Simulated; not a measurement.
Runs of the program on SbAs. It takes space group R3m (No. 160, trigonal). The conventional cell has a = 4.065 Å, b = 4.065 Å, c = 11.150 Å, α = 90.00°, β = 90.00°, γ = 120.00°. Sb (site symmetry 3m) is surrounded by 3 As at 2.73 Å. As (site symmetry 3m) is surrounded by 3 Sb at 2.73 Å. The cell is a database's computed one.

```tsv
task	level	k mesh	smearing	points for each segment of the path	atoms under strain	gap on the mesh (eV)	pressure (GPa)	largest force (eV/Å)
band structure	revPBE	8 × 8 × 8	fermi-dirac 0.05 eV	14	-	none	2.2	(a)
elastic constants	LDA	6 × 6 × 6	fermi-dirac 0.05 eV	-	relaxed	none	-3.0	-
single point	PBE	8 × 8 × 8	gaussian 0.017 eV	-	-	none	1.1	0.16
single point	PBE	8 × 8 × 8	gaussian 0.024 eV	-	-	none	1.1	0.16
single point	PBE	8 × 8 × 8	gaussian 0.012 eV	-	-	none	1.1	0.16
```

Alike in all rows: potentials or basis built-in PAW; no spin polarisation; cell as given; cutoff (eV) 420.

Fill in the values left out.

(a) 0.19.

Caveats: the PAW data sets come from PBE, with cores solved anew for the run's functional, which leaves a small shift of forces and pressure (some runs); spin-orbit coupling is left out, which moves the levels of the heavy elements (some runs); the cell is more than 3 GPa from zero pressure, which shifts response properties (some runs); elastic constants of metals need much finer meshes, so these are rough (some runs).

A k mesh can miss the band edges, and the runs leave out spin-orbit coupling on As, Sb.

A gap of «none» marks a metal or a gap under the smearing width.

Wall-clock times with 2 atoms in the input: PBE single point (3 runs), 7 to 19 s each; revPBE band structure, 12 s; LDA elastic-constant run, 3.3 min. They ran on 2 threads of Intel Xeon at 2.5 GHz (Skylake/Cascade Lake). Launch command: `dft run input.yaml --threads 2 --pin off --max-ram 5632MiB --backend cpu --events-out ev --progress --plain --runs-dir out`. This isn't a like-for-like benchmark. The hosts were shared with other jobs. The program was a development build.
